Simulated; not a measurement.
Ca: the change of pressure with volume scale

Periodic Kohn-Sham DFT of a crystal at fixed atoms, scaled to volume_scale times the given cell; pressure positive in compression, energy less spherical unpolarised free atoms, largest_vzz the field gradient of largest size among the nuclei. The results are calculated, by an electronic-structure code.

The cell before it is scaled or strained (space group Im-3m, No. 229):
```
CELL_PARAMETERS angstrom
-2.24000 2.24000 2.24000
2.24000 -2.24000 2.24000
2.24000 2.24000 -2.24000
ATOMIC_POSITIONS crystal
Ca 0.00000 0.00000 0.00000
```

Settings of every row: method frozen-core PAW; functional PBE; relativity scalar; k mesh 10x10x10; filling fermi-dirac; smearing width 0.05 eV; wave cutoff 420 eV; paw set soft_2.

Atom start moment: 0 on all atoms.

Limits: the cell was measured well above room temperature.

```csv
row,volume scale,V (Å³/atom),pressure (GPa)
1,0.9405,42.283,-0.048
2,0.98,44.059,-0.686
3,1,44.958,-0.973
4,1.02,45.857,?
5,1.06,47.655,-1.7
```

Question: what pressure should row 4 give?

Worked fit of pressure. Take u = (V_r/V)^(2/3) − 1 with V_r = 44.508 Å³ an atom, which is twice the finite (Eulerian) strain; such expansions in the strain, on which the Birch-Murnaghan equation of state is built, carry the rest volume and the bulk modulus. The shown rows have u = 0.03478, 0.00678, -0.00668, -0.04452. Least squares give pressure = −0.8323 + 21.212 × u + 38.65 × u² GPa; a straight line predicts inner rows, each left out in turn, worse (root mean square 0.039 against 0.0015 GPa). The rows lie off it by 0.000, 0.001, -0.001, 0.000. The withheld row has u = -0.01971, so the fit gives −0.8323 + 21.212 × (-0.01971) + 38.65 × (-0.01971)² = -1.235 GPa.

The calculation gave -1.236 GPa. The fit lies 0.001 GPa (0.061 % of the column's range) above it, one unit of the last digit.

Run times: 5 timed runs behind this took 1.8 to 8.3 s of wall time each (median 1.9 s), on one thread (processor not recorded). The program was a development build.
